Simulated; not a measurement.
# Calculated O-17 NMR of the central transition for K2CO3

Cell: a structure deposited in the COD, its atoms then relaxed with PBE in this cell.

Space group C2/c (No. 15); a = 5.6750, b = 9.9200, c = 7.0180 Å, β = 96.80°.

```
site  Wyckoff  site symmetry       x       y       z
  K1       4e              2  0.5000  0.8346  0.7500
  K3       4a             -1  0.0000  0.0000  0.0000
   C       4e              2  0.5000  0.8329  0.2500
  O7       4e              2  0.5000  0.7019  0.2500
  O9       8f              1  0.6830  0.8982  0.2027
```

One atom of each set is listed; the run and its k-mesh use a cell of 12 atoms with edges of 5.71, 5.71, 7.02 Å.

All values are calculated (DFT, PBE, plane waves and PAW, scalar-relativistic, 420 eV cutoff, Γ-centred 5×5×4 k-points, Fermi–Dirac smearing 0.02 eV), not measured.

O-17 has I = 5/2 and Q = -25.58 mb (Pyykkö 2018); at 23.5 T its Larmor frequency is ν₀ = 135.7 MHz. Only the quadrupole interaction is simulated: positions count from each site's isotropic chemical shift, and J coupling is left out, as are shift anisotropy and dipolar coupling, which fast spinning averages.

(1) What does the O-17 spectrum (fast magic-angle spinning) show for each site?

## Answers

(1) 

```tsv
site	first shell	C_Q (MHz)	η	P_Q (MHz)	δ_QIS (ppm)	breadth (kHz)
O7	1 C at 1.30 Å; also 4 K at 2.66–2.86 Å	7.35	0.96	8.41	-23.0	6.89
O9	1 C at 1.30 Å; also 5 K at 2.62–3.28 Å	7.31	0.97	8.39	-23.0	6.85
```

δ_QIS = −(ν_Q²/30ν₀²)[I(I+1) − 3/4](1 + η²/3) × 10⁶ ppm with ν_Q = 3|C_Q|/[2I(2I−1)]; it falls as 1/B₀² in ppm, and the breadth as 1/B₀ in kHz.

The database entry as given showed forces above 3 eV/Å or a pressure above 30 GPa, though relaxing it moves no atom far.

The relaxation (7 steps) took 94 s of wall time (94 s of CPU time) and 0.59 GiB at its peak, on 1 thread of Arm Neoverse V2 (aarch64; 8 cores open to the job, memory cap 3.0 GiB, no GPU), a shared host with a load of 0.7 a core.
